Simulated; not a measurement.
The system is TaP.

```
Ta P
1.0
    -1.66250    1.66250    5.70070
     1.66250   -1.66250    5.70070
     1.66250    1.66250   -5.70070
Ta P
2 2
Cartesian
  0.0000 0.0000 8.5463
  1.6625 0.0000 5.6960
  0.0000 0.0000 1.8974
  0.0000 1.6625 4.7477
```

The cell is a database's computed one.

Base run:

| Property | Result |
| --- | --- |
| Program | unnamed code |
| Functional | PBEsol |
| Potentials or basis | built-in PAW |
| Cutoff | 420 eV (not typed: the program's choice for these potentials) |
| k mesh | 11 × 11 × 11 |
| Occupations | fermi-dirac, width 0.05 eV |
| Spin | no spin polarisation |

Its results: band gap on the k mesh none (metal or under the smearing width); pressure -4.2 GPa; largest force 0.013 eV/Å.

The run is repeated on the same cell with these changes: functional from PBEsol to BLYP. What comes out?

Band gap on the k mesh none (metal or under the smearing width); pressure 10.4 GPa; largest force 0.004 eV/Å.

BLYP binds less tightly than PBEsol, so the same cell stands under more pressure.

Caveats: spin-orbit coupling is left out, which moves the levels of the heavy elements; the PAW data sets come from PBE, with cores solved anew for the run's functional, which leaves a small shift of forces and pressure.

Wall time of the runs with 4 atoms in the input: BLYP band structure, 14 s on 2 threads of Intel Xeon Platinum 8175M (Skylake/Cascade Lake); PBEsol band structure, 36 s on one thread of Intel Xeon at 2.3 GHz. Each time covers all that its run computed. The hosts were shared with other jobs. The program was a development build.
